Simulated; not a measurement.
## Mo₂N from LDA upwards

The starting cell is an entry of the Crystallography Open Database (1970):

```yaml
crystal:
  lattice:
    - [-2.10000, 2.10000, 4.00000]
    - [2.10000, -2.10000, 4.00000]
    - [2.10000, 2.10000, -4.00000]
  atoms:
    - { symbol: Mo, position: [0.25800, 0.25800, 0.00000] }
    - { symbol: Mo, position: [0.00800, 0.50800, 0.50000] }
    - { symbol: Mo, position: [0.49200, 0.99200, 0.50000] }
    - { symbol: Mo, position: [0.74200, 0.74200, 0.00000] }
    - { symbol: N, position: [0.00000, 0.00000, 0.00000] }
    - { symbol: N, position: [0.75000, 0.25000, 0.50000] }
```

Atoms and cell were relaxed at zero pressure with plane-wave PAW DFT (one set of PAW datasets, made under PBE, for all functionals; 420 eV, r2SCAN 500 eV; 8×8×8 Γ-centred mesh, fermi-dirac occupations of width 0.100 eV; no spin polarisation, no spin-orbit coupling, no dispersion correction), keeping the symmetry (I4_1/amd, No. 141).

What cells and energies do LDA, PBEsol, PBE, r2SCAN give?

The relaxed conventional cells:

| functional | a (Å) | c (Å) | volume (Å³/atom) | formation energy (eV/atom) |
| --- | --- | --- | --- | --- |
| LDA | 4.190 | 7.916 | 11.58 | -0.548 |
| PBEsol | 4.213 | 7.959 | 11.77 | -0.407 |
| PBE | 4.253 | 8.034 | 12.11 | -0.265 |
| r2SCAN | 4.254 | 7.937 | 11.97 | -0.318 |
| the entry | 4.200 | 8.000 | 11.76 | – |

LDA gives the smallest volume and PBE the largest, 4.6 % more, the usual order, since LDA overbinds and PBE's gradient terms loosen the lattice. Against the entry's volume: LDA -1.5 %, PBEsol +0.1 %, PBE +3.0 %, r2SCAN +1.8 %. No verdict is drawn from this: such phases often miss the ideal composition, so the entry may be off as well as the functionals. The formation energies span 0.28 eV an atom, lowest under LDA.

Caveats: each relaxation keeps the start's symmetry, so a distorted cell may lie lower; computed cells are at 0 K with fixed nuclei, while the entry holds thermal expansion, often some tenths of a per cent in volume and more in soft crystals; formation energies are at zero smearing against the elements' usual phases under the same functional, gases as free molecules, uncorrected.

Timing: 5 timed runs behind this (inputs of 6 atoms) took 33 to 85 s of wall time each (median 51 s), on 2 threads of Arm Neoverse V1. Launch command: `dft run input.yaml --threads 2 --pin off --max-ram 5632MiB --backend cpu --events-out ev --progress --plain --runs-dir out`. The hosts were shared with other jobs. The program was a development build.
